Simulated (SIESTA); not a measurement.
Runs of SIESTA 5.4.2 on PdPt. The cell holds a slab with vacuum, 6 atoms: a = 2.767 Å, b = 2.767 Å, c = 26.401 Å, α = 90.00°, β = 90.00°, γ = 120.00°. 

| level | U | gap on the mesh (eV) | largest force (eV/Å) |
| --- | --- | --- | --- |
| PBE+U | Pd d U = 4 eV, Pt d U = 4 eV | none | 0.31 |
| PBE+U | Pd d U = 6 eV, Pt d U = 6 eV | none | 0.28 |
| PBE | - | none | (a) |
| PBE+U | Pd d U = 2 eV, Pt d U = 2 eV | none | 0.35 |

Alike in all rows: task band structure; potentials or basis PseudoDojo 0.4 standard (PBE files), DZP (energy shift 0.003 Ry; two zetas on semicore shells); no spin polarisation; cell as given; k mesh 11 × 11 × 1; smearing fermi-dirac 0.05 eV; grid cutoff 800 Ry; energy shift 0.003 Ry.

Task: Estimate the missing entries.

Result: (a) 0.39.

Caveats: spin-orbit coupling is left out, which moves the levels of the heavy elements; the basis of atomic orbitals isn't converged, which shifts pressures, moduli and gaps; U without spin polarisation on a metal has little footing (some runs); the U is typed as a test and isn't derived for this compound (some runs).

A k mesh can miss the band edges, and the runs leave out spin-orbit coupling on Pd, Pt.

A gap of «none» marks a metal or a gap under the smearing width.

Wall time of the runs with 6 atoms in the input: PBE band structure, 4.8 min; PBE+U band structure (3 runs), 9.6 to 12 min each. They ran on one thread of Arm Neoverse V2. Launch command of the longest: `siesta < PdPt.fdf > PdPt.out 2>&1`. Each time covers all that its run computed. The hosts were shared with other jobs, which can slow a run.
